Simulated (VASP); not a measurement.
Runs of VASP 6.6.1 on ZrGe2S. The cell holds a slab with vacuum, 8 atoms: a = 3.626 Å, b = 3.626 Å, c = 23.019 Å, α = 90.00°, β = 90.00°, γ = 90.00°. 

| task | level | cell | smearing | atoms held fixed (from 0) | gap on the mesh (eV) | largest force (eV/Å) |
| --- | --- | --- | --- | --- | --- | --- |
| relaxation of the atoms | PBE+dDsC | atoms relaxed from: the (0 0 1) slab of ZrGeS, cut from the database cell, not relaxed | gaussian 0.05 eV | [0, 1, 4, 6] | none | - |
| relaxation of the atoms | PBEsol | atoms relaxed from: the (0 0 1) slab of ZrGeS, cut from the database cell, not relaxed | gaussian 0.05 eV | [0, 1, 4, 6] | none | - |
| single point | PBE | the (0 0 1) slab of ZrGeS, cut from the database cell, not relaxed | fermi-dirac 0.05 eV | - | none | (a) |
| work function | PBE | the (0 0 1) slab of ZrGeS, cut from the database cell, not relaxed | gaussian 0.05 eV | - | none | 1.46 |

Alike in all rows: potentials or basis VASP PAW PBE potentials, release 64 (Ge_d, Zr_sv, S); no spin polarisation; k mesh 7 × 7 × 1; cutoff (eV) 520.

Estimate the missing entries.

(a) 1.44.

Caveats: the PAW data sets were made with another functional, which shifts forces and pressure a little (some runs).

A k mesh can miss the band edges, and the runs leave out spin-orbit coupling on Ge, Zr.

A gap of «none» marks a metal or a gap under the smearing width.

Time and hardware: 4 timed runs behind this took 2.7 to 52 min of wall time each, on one MPI rank of Intel Xeon 6975P-C (Granite Rapids). For example: PBE single point, 2.8 min; PBEsol relaxation, 52 min. Launch command: `mpirun -np 1 vasp_std > vasp.out`. The times give a sense of scale, and aren't a controlled comparison. The hosts were shared with other jobs.
